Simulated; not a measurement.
# Relaxing HgS

Theory: DFT PBE, scalar-relativistic, plane waves, PAW. (420 eV cutoff, 6×6×4 k-mesh, Gaussian smearing of 0.02 eV, no spin polarisation)

What was changed in HgTe: Te → S on all its sites, cell and atoms relaxed.

Spin–orbit coupling is left out, which can shift energies with elements as heavy as these.

Command:

```bash
dft run input.yaml --threads 1 --pin off --max-ram 2560MiB --backend cpu --events-out ev --progress --plain --runs-dir out
```

Input:

```yaml
crystal:
  lattice:
    - [4.4394126601, 0.0, 0.0]
    - [-2.2197063301, 3.8446441415, 0.0]
    - [0.0, 0.0, 9.8105730878]
  atoms:
    - { symbol: Hg, position: [0.2317968321, 0.2317968321, 0.0] }
    - { symbol: Hg, position: [0.0, 0.7682031679, 0.6666666667] }
    - { symbol: Hg, position: [0.7682031679, 0.0, 0.3333333333] }
    - { symbol: S, position: [0.5518661492, 0.5518661492, 0.5] }
    - { symbol: S, position: [0.0, 0.4481338508, 0.1666666667] }
    - { symbol: S, position: [0.4481338508, 0.0, 0.8333333333] }
basis:
  ecutwfc: 420
kpoints:
  mp_grid: { grid: [6, 6, 4] }
hamiltonian:
  xc: pbe
scf:
  occupations: { method: gaussian, width: 0.02 }
output:
  forces: true
  stress: true
  eigenvalues: true
relax:
  adjacent_minimum: "off"
  f_tol: 0.01
  max_steps: 60
  cell: { stress_tol: 0.1 }
```

F is the free energy. Steps run on the plane waves of an earlier cell, but the last one, and at times one on the way, on a freshly chosen basis, so a repeated geometry can differ a little in energy.

Steps:

```
step F − F(1) (eV) largest force component (eV/Å) V (Å³/atom) P (GPa)
   1         0.0000                           0.009       27.908    -0.04
   2        -0.0005                           0.005       27.947     0.00
   3        -0.0005                           0.007       28.099     0.00
   4        -0.0007                           0.007       28.099     0.00
```

Relaxed structure:

```yaml
crystal:
  lattice:
    - [4.46641, 0.00000, 0.00000]
    - [-2.23321, 3.86803, 0.00000]
    - [0.00000, 0.00000, 9.75863]
  atoms:
    - { symbol: Hg, position: [0.23105, 0.23105, 0.00000] }
    - { symbol: Hg, position: [0.00000, 0.76895, 0.66667] }
    - { symbol: Hg, position: [0.76895, 0.00000, 0.33333] }
    - { symbol: S, position: [0.55339, 0.55339, 0.50000] }
    - { symbol: S, position: [0.00000, 0.44661, 0.16667] }
    - { symbol: S, position: [0.44661, 0.00000, 0.83333] }
```

It takes space group P3_121 (No. 152, trigonal). The conventional cell has a = 4.466 Å, b = 4.466 Å, c = 9.759 Å, α = 90.00°, β = 90.00°, γ = 120.00°. Around Hg (site symmetry 2) lie 2 S at 2.37 Å. S (site symmetry 2) is surrounded by 2 Hg at 2.37 Å.

The run converged. The run took 17 s on 1 thread of AMD EPYC 9R45 96-Core Processor (Zen 5), with other jobs on the host, peak memory 0.48 GiB.